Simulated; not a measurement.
Ionic part of the dielectric constant of AlP at 8 GPa, mode by mode

These are results of an electronic-structure code, DFT PBE, scalar-relativistic, plane waves, PAW, not measurements. Settings: 420 eV plane-wave cutoff, Γ-centred 12×12×6 mesh, fixed occupations. No spin polarisation. Phonons by linear response, acoustic sum rule imposed.

The structure is hexagonal, space group P6_3mc (No. 186). Conventional cell: a = 3.782 Å, b = 3.782 Å, c = 6.215 Å, α = 90.00°, β = 90.00°, γ = 120.00°. Al (site symmetry 3m) has 4 P at 2.32 to 2.33 Å as nearest neighbours. P (site symmetry 3m) has 4 Al at 2.32 to 2.33 Å as nearest neighbours.

Other phases may be more stable at this pressure.

The primitive cell has V = 76.98 Å³ and ε∞,xx = 8.018. Each polar mode adds Δε = (4.92064×10⁷/V)·S/ν² along x, with S its oscillator strength in e²/amu, ν in cm⁻¹ and V in Å³.

Problem. From these modes, find each Δε and ε0,xx.
```csv
ν (cm⁻¹),S_xx (e²/amu)
468.8,0.637
```

Solution.
```json
{"ν (cm⁻¹)": "468.8", "Δε": "1.85"}
```

The sum is 1.852, so ε0,xx = 9.87; the run's tensor has 9.87.

Problem. Where do the longitudinal modes lie for a wave vector along x?

Solution. At 520 cm⁻¹. The Lyddane–Sachs–Teller product Π(ν_LO/ν_TO)² = 1.23 matches ε0/ε∞ = 1.23.

This wurtzite form isn't the usual stable structure of the compound at low pressure.

Cost: 1 run of about 3.8 core-minutes, on Arm Neoverse V1 (shared hosts).